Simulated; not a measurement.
LiBH₄: field gradients at two levels of theory

Cell: an entry of the Crystallography Open Database (COD) whose atoms were relaxed with PBE, the cell held.

```cif
data_LiBH4
_symmetry_space_group_name_H-M 'Ama2'
_symmetry_Int_Tables_number 40
_cell_length_a 6.4494
_cell_length_b 5.3070
_cell_length_c 5.2919
_cell_angle_alpha 90.000
_cell_angle_beta 90.000
_cell_angle_gamma 90.000
loop_
_atom_site_label
_atom_site_type_symbol
_atom_site_symmetry_multiplicity
_atom_site_Wyckoff_symbol
_atom_site_fract_x
_atom_site_fract_y
_atom_site_fract_z
Li Li 4 a 0.0000 0.0000 0.9983
B B 4 b 0.2500 0.2335 0.2509
H5 H 4 b 0.2500 0.2791 0.4747
H7 H 8 c 0.0966 0.8229 0.6485
H11 H 4 b 0.2500 0.0055 0.2452
```

One atom of each set is listed; the run and its k-mesh use a cell of 12 atoms with edges of 6.45, 3.75, 3.75 Å.

First run. Method: Kohn–Sham DFT, PBE, plane waves and PAW, scalar-relativistic, 420 eV cutoff, Γ-centred 5×7×7 k-points, Fermi–Dirac smearing 0.02 eV.

| site | V_zz (10²¹ V/m²) | η |
| --- | --- | --- |
| Li | -0.035 | 0.16 |
| B | 0.25 | 0.71 |
| H5 | 1.83 | 0.12 |
| H7 | 1.70 | 0.14 |
| H11 | 1.82 | 0.07 |

Second run. The same atoms and settings, except that the functional is PBEsol.

Question: What does the second run give?

Answer: 

```json
{"site": "Li", "V_zz": "-0.031", "η": "0.16", "change of V_zz": "0.00"}
{"site": "B", "V_zz": "0.25", "η": "0.74", "change of V_zz": "0.00"}
{"site": "H5", "V_zz": "1.85", "η": "0.12", "change of V_zz": "+0.02"}
{"site": "H7", "V_zz": "1.72", "η": "0.14", "change of V_zz": "+0.02"}
{"site": "H11", "V_zz": "1.84", "η": "0.07", "change of V_zz": "+0.02"}
```

No V_zz moves by more than 0.03. In per cent, |V_zz| changes by +1 on H (all sites that start above 0.5).

The lattice is static: at room temperature BH₄ may turn and average the couplings of its hydrogen.

Run times: of two timed runs behind this (inputs of 12 atoms), the shorter needed 12 s of wall time and the longer 24 s, on one thread of Intel Xeon Platinum 8259CL (Skylake/Cascade Lake). Launch command: `dft run input.yaml --threads 1 --pin off --max-ram 2560MiB --backend cpu --events-out ev --progress --plain --runs-dir out`. The hosts were shared, so the times are rough. The program was a development build.
